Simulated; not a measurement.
Compressing NbRu

Theory: DFT PBEsol, scalar-relativistic, plane waves, PAW. Settings: 420 eV cutoff, 14×14×14 k-mesh, Gaussian smearing of 0.10 eV, no spin polarisation.

The relaxed crystal:

```xyz
2
Lattice="3.1392 0.0000 0.0000 0.0000 3.1392 0.0000 0.0000 0.0000 3.1392" Properties=species:S:1:pos:R:3 pbc="T T T"
Nb    0.0000    0.0000    0.0000
Ru    1.5696    1.5696    1.5696
```

Cell and atoms are relaxed at each pressure within the symmetry of the start, at zero temperature, so transitions that lower the symmetry aren't seen. The k-mesh given is that at zero pressure and may differ at others. a, b and c are the lengths of the cell vectors above.

```tsv
P (GPa)	V (Å³/atom)	V/V0	a (Å)	b (Å)	c (Å)
-3	15.66	1.012	3.152	3.152	3.152
0	15.47	1.000	3.139	3.139	3.139
3	15.29	0.989	3.127	3.127	3.127
8	15.02	0.971	3.108	3.108	3.108
15	14.67	0.949	3.084	3.084	3.084
30	14.05	0.908	3.040	3.040	3.040
60	13.09	0.846	2.970	2.970	2.970
```

Question: What bulk modulus and pressure derivative fit these points?

Answer: A third-order Birch–Murnaghan fit gives B0 = 255 GPa and B0' = 4.1.

Timing: 7 of the runs behind this (inputs of 2 atoms) took 15 to 51 s of wall time each (median 17 s), on one thread of Arm Neoverse V1 or Intel Xeon at 2.5 GHz (Skylake/Cascade Lake). Among them: PBEsol cell relaxation, 51 s. The hosts were shared, so the times are rough. The program was a development build.
